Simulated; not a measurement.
## BeSO$_{4}$: input and output

The input, for the program (plane waves, PAW):

```yaml
crystal:
  lattice:
    - [0.0, 4.510603, 0.0]
    - [4.510603, 0.0, 0.0]
    - [2.255301, 2.255301, -3.46583]
  atoms:
    - { symbol: S, position: [0.0, 0.0, 0.0] }
    - { symbol: Be, position: [0.75, 0.25, 0.5] }
    - { symbol: O, position: [0.364, 0.002, 0.74] }
    - { symbol: O, position: [0.998, 0.104, 0.26] }
    - { symbol: O, position: [0.896, 0.258, 0.74] }
    - { symbol: O, position: [0.742, 0.636, 0.26] }
  symmetry: { tolerance: 0.0003 }
kpoints:
  mp_grid: { grid: [3, 3, 3], shift: [0, 0, 0] }
magnetization:
  spin_polarized: false
scf:
  occupations: { method: fermi_dirac }
hamiltonian:
  pseudopotentials: { kind: paw }
  xc: hse06
basis:
  ecutwfc: 420
  fft_grid_basis: typed
output:
  forces: true
  stress: true
  eigenvalues: true
  bader: true
  populations: true
  elf: true
  write_potential: true
  volumetric_format: npy
  dos:
    e_range: [-12, 8]
    de: 0.05
    projected: { site_lists: { Be: [Be], O: [O], S: [S] } }
```

Parts of the output:

```
SCF iter   1: F=—  Δρ=1.71e-3  dr2=1.07e-3
SCF iter   2: F=-3265.3254 eV  Δρ=9.10e-4  dr2=3.00e-4
SCF iter   1: F=—  Δρ=9.20e-3  dr2=5.18e-2
SCF iter   2: F=—  Δρ=4.75e-3  dr2=7.50e-3
SCF iter   3: F=—  Δρ=2.67e-3  dr2=2.50e-3
SCF iter   4: F=—  Δρ=8.99e-4  dr2=3.01e-4
SCF iter   5: F=—  Δρ=6.82e-5  dr2=6.37e-5
SCF iter   6: F=—  Δρ=3.12e-4  dr2=6.86e-5
SCF iter   7: F=-3265.2876 eV  Δρ=6.40e-5  dr2=4.57e-6
hybrid outer 1: dexx = +1.422e-2 eV, tail = 3.06e-5 eV
SCF iter   1: F=—  Δρ=5.81e-5  dr2=1.44e-6
SCF iter   2: F=—  Δρ=2.14e-5  dr2=2.71e-7
SCF iter   3: F=—  Δρ=7.71e-6  dr2=3.68e-8
SCF iter   4: F=-3265.2877 eV  Δρ=1.26e-6  dr2=1.25e-9
hybrid outer 2: dexx = +4.841e-7 eV, tail = 1.17e-8 eV, Δε = 8.61e-4 eV (about 1.86e-5 eV left of the loop's levels), ΔF = 1.18e-2 eV/Å (tail 1.20e-3)
Free energy (F): -3265.2877 eV
Frozen-core exchange: fock
Harris-Foulkes:  -3265.2877 eV  (|F-HF|=5.53e-10)
Internal energy: -3265.2877 eV  (E = F + TS)
E sigma→0 (E₀):  -3265.2877 eV
Fermi energy:    4.8836 eV
--- Forces (eV/Å), atoms counted from 1 ---
  atom   1  S      0.0000     0.0000     0.0000
  atom   2  Be     0.0000     0.0000     0.0000
  atom   3  O      0.2763    -1.7707    -2.3040
  atom   4  O     -1.7707    -0.2763     2.3040
  atom   5  O     -0.2763     1.7707    -2.3040
  atom   6  O      1.7707     0.2763     2.3040
--- Stress (GPa, compression-positive) ---
       -2.0820       0.0000       0.0000
        0.0000      -2.0820       0.0000
        0.0000       0.0000      -9.0315
  P = ⅓ Tr σ = -4.3985 GPa (-43.985 kbar)
--- Bader charges: 6 sites ---
  site symbol  charge [e]  shift [e]
     0      S      4.0329     0.0280
     1     Be      1.7644     0.0004
     2      O     -1.4493     0.0069
     3      O     -1.4494     0.0069
     4      O     -1.4493     0.0069
     5      O     -1.4493     0.0069
```

Absolute energies hang on the potentials; compare differences alone.

Origin: a database entry at a rescaled volume. Caveats: the exchange threshold is loose for a stress; the SCF threshold is loose for a stress; forces this large suggest misplaced atoms in the database entry; hybrid functional on a coarse k mesh; atoms or cell far from equilibrium.

Time and hardware: the run behind this (6 atoms in its input) took 39 s of wall time on 2 threads (processor not recorded). The program was a development build.
